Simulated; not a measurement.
An input for a plane-wave PAW code:

```yaml
crystal:
  lattice:
    - [4.4434670257, 0.0, 0.0]
    - [0.0, 13.7632789566, 2.2348226901]
    - [0.0, -13.7632789566, 2.2348226901]
  atoms:
    - { symbol: Ce, position: [0.75, 0.0937502028, 0.7479997971] }
    - { symbol: Ce, position: [0.25, 0.7479997971, 0.0937502028] }
    - { symbol: Te, position: [0.25, 1.0051364849, 0.8366135151] }
    - { symbol: Te, position: [0.75, 0.8366135151, 1.0051364849] }
    - { symbol: Te, position: [0.25, 0.3365690011, 0.5051809988] }
    - { symbol: Te, position: [0.75, 0.5051809988, 0.3365690011] }
    - { symbol: Te, position: [0.75, 0.2139038851, 0.6278461148] }
    - { symbol: Te, position: [0.25, 0.6278461148, 0.2139038851] }
basis:
  ecutwfc: 420
  ecutrho_ratio: 4
kpoints:
  mp_grid: { grid: [6, 8, 8] }
hamiltonian:
  xc: pbe
scf:
  occupations: { method: gaussian, width: 0.05 }
output:
  forces: true
  stress: true
  eigenvalues: true
  write_density: true
  write_potential: true
  elf: true
  volumetric_format: npy
relax:
  f_tol: 0.01
  max_steps: 40
  cell: { stress_tol: 0.1, fix: [volume] }
```

Launched as:
```sh
dft run input.yaml --threads 4 --pin off --max-ram 8192MiB --backend cpu --events-out ev --progress --plain --runs-dir out
```

The chain of runs began from a cell as deposited in COD, expanded in volume. The relaxation changed the space group from Ama2 to Cmcm (read at 0.02 Å), so the results may not describe the measured structure.

Q: Before reading the output: what should come out?

A: Energy lowered by 1.9 meV/atom, pressure -0.1 GPa, gap on the mesh zero (metallic) (PBE, scalar-relativistic).

Output, machine lines left out:

```
band count auto-derived: 79 (N_el = 120.0; filled up to band 60; 72 by the electrons, moments and atoms)
Pseudopotentials: kind: paw
Pseudopotential: Ce, paw, valence charge 12, recommended cutoff 420 eV (normal), Ce.paw
Pseudopotential: Te, paw, valence charge 16, recommended cutoff 420 eV (normal), Te.paw
Crystal: 8 atoms, lattice volume = 273.349 Å³
Basis set: ecut = 420 eV, 5397 PW (Γ), FFT grids on a1, a2, a2+a3, exchange–correlation on 60×192×60 points (8 copies of the dense FFT grid, shifted against one another)
Bands: 79, of which v1, the nominal top of the filled ones, is band 60 counted from 1 (59 counted from 0)
Symmetry: 8 space group operations
Space group: Cmcm (ITA 63), of the structure as read, at distance tolerance 6.5e-5 Å
k-points: 84 of 384
Initial density: superposition of atomic densities (neutral atoms: chi_scale 0, normalization atom), corrected by the library's trained network
Initial wavefunctions: pseudopotential atomic-orbital guess
Functional: x = pbe(κ = 0.804, μ = 0.21951), c = pbe(β = 0.06672)
```

```
SCF iter   1: F=—  HF=-55038.693438 eV  |F-HF|=—  |Δ(HF+E_count)|=         —  Δρ=1.01e-2  dr2=4.63e-1
SCF iter   2: F=—  HF=-55038.713965 eV  |F-HF|=—  |Δ(HF+E_count)|=   2.05e-2  Δρ=4.32e-3  dr2=1.63e-1
SCF iter   3: F=—  HF=-55038.708412 eV  |F-HF|=—  |Δ(HF+E_count)|=   5.55e-3  Δρ=3.69e-3  dr2=5.20e-2
SCF iter   4: F=—  HF=-55038.700206 eV  |F-HF|=—  |Δ(HF+E_count)|=   8.21e-3  Δρ=1.14e-3  dr2=1.07e-2
SCF iter   5: F=—  HF=-55038.699870 eV  |F-HF|=—  |Δ(HF+E_count)|=   3.36e-4  Δρ=3.08e-4  dr2=3.03e-4
SCF iter   6: F=—  HF=-55038.699829 eV  |F-HF|=—  |Δ(HF+E_count)|=   4.10e-5  Δρ=1.20e-4  dr2=3.45e-5
SCF iter   7: F=—  HF=-55038.699897 eV  |F-HF|=—  |Δ(HF+E_count)|=   6.79e-5  Δρ=1.14e-4  dr2=2.00e-5
SCF iter   8: F=—  HF=-55038.699891 eV  |F-HF|=—  |Δ(HF+E_count)|=   5.92e-6  Δρ=2.54e-5  dr2=2.02e-6
SCF iter   9: F=—  HF=-55038.699891 eV  |F-HF|=—  |Δ(HF+E_count)|=   2.51e-7  Δρ=9.74e-6  dr2=2.57e-7
SCF iter  10: F=-55038.699891 eV  HF=-55038.699891 eV  |F-HF|=8.14e-8  |Δ(HF+E_count)|=   9.11e-8  Δρ=4.65e-6  dr2=9.81e-8
...
SCF 1 converged in 10 iterations: F = -55038.699891 eV  dr2 = 9.81e-8
SCF 2 converged in 8 iterations: F = -55038.713535 eV  dr2 = 3.01e-7
SCF 3 converged in 7 iterations: F = -55038.715276 eV  dr2 = 4.51e-8
SCF 4 converged in 6 iterations: F = -55038.715306 eV  dr2 = 2.09e-9
...
SCF iter   4: F=—  HF=-55038.715265 eV  |F-HF|=—  |Δ(HF+E_count)|=   1.16e-7  Δρ=1.71e-6  dr2=8.33e-9
SCF iter   5: F=—  HF=-55038.715265 eV  |F-HF|=—  |Δ(HF+E_count)|=   5.46e-9  Δρ=6.43e-7  dr2=1.99e-9
SCF iter   6: F=-55038.715265 eV  HF=-55038.715265 eV  |F-HF|=1.31e-10  |Δ(HF+E_count)|=   1.09e-9  Δρ=3.57e-7  dr2=2.11e-10
SCF 5 converged in 6 iterations: F = -55038.715265 eV  dr2 = 2.11e-10
```

```
SCF converged after 6 iterations
Free energy (F): -55038.715265 eV
E sigma→0 (E₀):  -55038.705489 eV
Entropy (-TS):   -0.019552 eV (-2.444 meV/atom)
Fermi energy:    9.439460 eV
--- Forces (eV/Å), atoms counted from 1 ---
  atom   1  Ce     0.00000000    -0.00081980     0.00000000
  atom   2  Ce     0.00000000     0.00081980     0.00000000
  atom   3  Te     0.00000000     0.00002559     0.00000000
  atom   4  Te     0.00000000    -0.00002559     0.00000000
  atom   5  Te     0.00000000    -0.00060059     0.00000000
  atom   6  Te     0.00000000     0.00060059     0.00000000
  atom   7  Te     0.00000000     0.00090373     0.00000000
  atom   8  Te     0.00000000    -0.00090373     0.00000000
--- Stress (GPa, compression-positive) ---
       -0.085310       0.000000       0.000000
        0.000000      -0.083561       0.000000
        0.000000       0.000000      -0.086488
  P = ⅓ Tr σ = -0.0851 GPa (-0.851 kbar)
--- Relaxed structure (4 steps of the walk, 4 accepted, 1 SCFs on fresh bases) ---
  F+E_penalty+E_count = -55038.71526547 eV   max|allowed force component| = 9.037e-4 eV/Å   (the final SCF, on the basis selected at the relaxed cell)
  cell:  # Å, volume = 273.3487 Å³
    - [4.41557, 0.0, 0.0]
    - [0.0, 13.93968, 2.22048]
    - [0.0, -13.93968, 2.22048]
  atoms:
    - { symbol: Ce, position: [0.75, 0.09521, 0.74654] }
    - { symbol: Ce, position: [0.25, 0.74654, 0.09521] }
    - { symbol: Te, position: [0.25, 1.00832, 0.83343] }
    - { symbol: Te, position: [0.75, 0.83343, 1.00832] }
    - { symbol: Te, position: [0.25, 0.33341, 0.50834] }
    - { symbol: Te, position: [0.75, 0.50834, 0.33341] }
    - { symbol: Te, position: [0.75, 0.21315, 0.62860] }
    - { symbol: Te, position: [0.25, 0.62860, 0.21315] }
```

Run time: 2.9 min on 4 threads of Intel(R) Xeon(R) Platinum 8375C CPU @ 2.90GHz (Ice Lake) (shared host), peak memory 1.7 GiB.

Total energies depend on the potentials used, so only differences within one code and one set of settings carry meaning.

Spin–orbit coupling, which matters for such heavy elements, is left out. Spin polarisation wasn't allowed in this run, so with an open shell this may not be the ground state. The structure is built of weakly bound layers, and this functional has no dispersion term, so their spacing and all that hangs on it (volume, the soft elastic constants, low modes, dielectric constants) are poorly given.
